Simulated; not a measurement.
# Ga3Pt2: do energies and stresses tell the same story?

The calculation used DFT r2SCAN, scalar-relativistic, plane waves, PAW.

Cutoff 500 eV; k points 12×12×8 on the computed 5-atom cell (Γ-centred); Gaussian smearing, width 0.10 eV; no spin polarisation.

Relaxed cell: P-3m1, a = 4.238 Å, b = 4.238 Å, c = 5.260 Å, α = 90.00°, β = 90.00°, γ = 120.00°, 5 atoms in the primitive cell. Whether it is the stable form of this composition wasn't checked.

Energies at zero smearing and pressures from the stress tensor, at volumes with shape and atoms relaxed:
| V (Å³/atom) | E − E(first) (meV/atom) | P (GPa) |
| --- | --- | --- |
| 14.400 | 0.00 | 27.29 |
| 14.891 | -69.52 | 18.41 |
| 15.382 | -114.23 | 11.07 |
| 15.873 | -138.46 | 5.01 |
| 16.364 | -145.87 | 0.01 |
| 16.855 | -139.43 | -4.10 |
| 17.346 | -121.56 | -7.53 |
| 18.000 | -82.96 | -11.20 |

Q: Check P = −dE/dV between neighbouring volumes, and get the bulk modulus from the pressures alone.

A: With 1 eV/Å³ = 160.2 GPa:
```
middle V (Å³/atom)  −ΔE/ΔV (GPa) mean P (GPa)
            14.646        22.689        22.850
            15.137        14.592        14.738
            15.627         7.908         8.041
            16.118         2.416         2.511
            16.609        -2.100        -2.048
            17.100        -5.831        -5.817
            17.673        -9.448        -9.363
```

The two differ by 0.16 GPa at most. The mean of two end pressures misses the average over a step by about ΔV² P″/12, up to 0.14 GPa here; with that taken off 0.04 GPa remains. The stress is the derivative of the free energy, not of the energy at zero smearing, and with free energies 0.02 GPa remains. Around V = 16.364 Å³/atom, the two neighbours give B = −V ΔP/ΔV = 16.364 × 9.12 / 0.982 = 152.0 GPa, against B0 = 151.1 GPa from the Birch–Murnaghan fit of the energies.

Spin–orbit coupling is left out, which can shift energies with elements as heavy as these.

Wall-clock times with 5 atoms in the input, where recorded: r2SCAN fixed-volume relaxation (7 runs), 48 s to 2.7 min each on one thread of AMD EPYC 9R45 (Zen 5); r2SCAN single point, 95 s on one thread of AMD EPYC 9R45 (Zen 5); r2SCAN cell relaxation, 8.1 min on one thread of Arm Neoverse V1. Launch command: `dft run input.yaml --threads 1 --pin off --max-ram 2560MiB --backend cpu --events-out ev --progress --plain --runs-dir out`. This isn't a like-for-like benchmark. The hosts were shared, so the times are rough. The program was a development build.
